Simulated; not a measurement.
Ga₂Se₃: ⁷¹Ga NMR of the central transition

Cell: a COD entry, taken as it stands.

Space group Cc (No. 9); a = 6.6600, b = 11.6500, c = 6.6600 Å, β = 108.12°.

| site | Wyckoff | site symmetry | x | y | z |
| --- | --- | --- | --- | --- | --- |
| Ga1 | 4a | 1 | 0.5301 | 0.2568 | 0.0033 |
| Ga3 | 4a | 1 | 0.5000 | 0.9202 | 0.0000 |
| Se5 | 4a | 1 | 0.6411 | 0.7428 | 0.8927 |
| Se7 | 4a | 1 | 0.6678 | 0.0818 | 0.8884 |
| Se9 | 4a | 1 | 0.1312 | 0.9207 | 0.8632 |

One atom of each set is listed; the run and its k-mesh use a cell of 10 atoms with edges of 6.71, 6.71, 6.66 Å.

Computed with an electronic-structure code: DFT, PBE, plane waves and PAW, scalar-relativistic, 420 eV cutoff, Γ-centred 8×8×7 k-points, Fermi–Dirac smearing 0.02 eV.

⁷¹Ga has I = 3/2 and Q = 107.0 mb (Pyykkö 2018); at 7.05 T its Larmor frequency is ν₀ = 91.8 MHz. Only the quadrupole interaction is simulated: positions count from each site's isotropic chemical shift, and shift anisotropy, dipolar and J coupling are left out.

**Question.** Give C_Q, η, the quadrupolar product P_Q = |C_Q|(1 + η²/3)^½, the second-order isotropic shift and the breadth of the pattern (static powder) for each Ga site.

**Answer.** 

```json
{"site": "Ga1", "first shell": "4 Se at 2.32–2.47 Å", "C_Q (MHz)": "-14.3", "η": "0.19", "P_Q (MHz)": "14.4", "δ_QIS (ppm)": "-614", "breadth (kHz)": "338"}
{"site": "Ga3", "first shell": "4 Se at 2.34–2.48 Å", "C_Q (MHz)": "-13.1", "η": "0.19", "P_Q (MHz)": "13.2", "δ_QIS (ppm)": "-518", "breadth (kHz)": "285"}
```

δ_QIS = −(ν_Q²/30ν₀²)[I(I+1) − 3/4](1 + η²/3) × 10⁶ ppm with ν_Q = 3|C_Q|/[2I(2I−1)]; it falls as 1/B₀² in ppm, and the breadth as 1/B₀ in kHz.

At Ga1 and Ga3 V_zz points along its shortest bond, to Se (within 9°) in each case.

The largest force is 0.5 eV/Å, so the atoms aren't at the calculated equilibrium and relaxing them would move these values.

Hardware: 4 threads of AMD EPYC 9R14 (Zen 4) (x86_64; 16 cores open to the job, memory cap 8.0 GiB, no GPU), a shared host with a load of 0.5 a core. Wall time 63 s, CPU time 4.1 min, peak memory 2.1 GiB.
